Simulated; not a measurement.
## How much do the gradients of LuAsO4 depend on the method?

Cell: a structure deposited in the COD, ions relaxed with PBE at fixed cell.

Space group I4_1/amd:1 (No. 141); a = 6.9490, c = 6.2270 Å.

```
site  Wyckoff  site symmetry       x       y       z
  Lu       4a           -4m2  0.0000  0.5000  0.2500
  As       4b           -4m2  0.0000  0.0000  0.5000
   O      16h            .m.  0.0000  0.1842  0.3210
```

One atom of each set is listed; the run and its k-mesh use a cell of 12 atoms with edges of 5.82, 5.82, 5.82 Å.

First run. Level of theory: DFT, PBE, plane waves and PAW, scalar-relativistic, 420 eV cutoff, Γ-centred 5×5×5 k-points, Fermi–Dirac smearing 0.02 eV.

```
site  V_zz (10²¹ V/m²)     η
  Lu              2.94  0.00
  As             -3.09  0.00
   O             12.85  0.16
```

Second run. The same atoms and settings, except that the functional is r2SCAN and the cutoff is 500 eV.

Q: Given the first result, estimate the second.

A: 

```csv
site,V_zz,η,change of V_zz
Lu,3.85,0.00,+0.91
As,-3.43,0.00,-0.34
O,13.08,0.13,+0.23
```

The largest change of V_zz is on Lu, from 2.94 to 3.85. In per cent, |V_zz| changes by +31 on Lu, +11 on As, +2 on O (all sites that start above 0.5).

Without spin–orbit coupling the gradients at and beside Lu can be off by some per cent, at some sites by more.
For the first run: At this cell the PBE pressure is 6 GPa, so with PBE the cell would grow if it were relaxed.
For the second run: The largest force is 0.6 eV/Å, so the atoms aren't at the calculated equilibrium and relaxing them would move these values.

Of two timed runs behind this (inputs of 12 atoms), the shorter needed 69 s of wall time and the longer 92 s, on one thread of Intel Xeon at 2.5 GHz (Skylake/Cascade Lake). Launch command: `dft run input.yaml --threads 1 --pin off --max-ram 3072MiB --backend cpu --events-out ev --progress --plain --runs-dir out`. The hosts were shared with other jobs. The program was a development build.
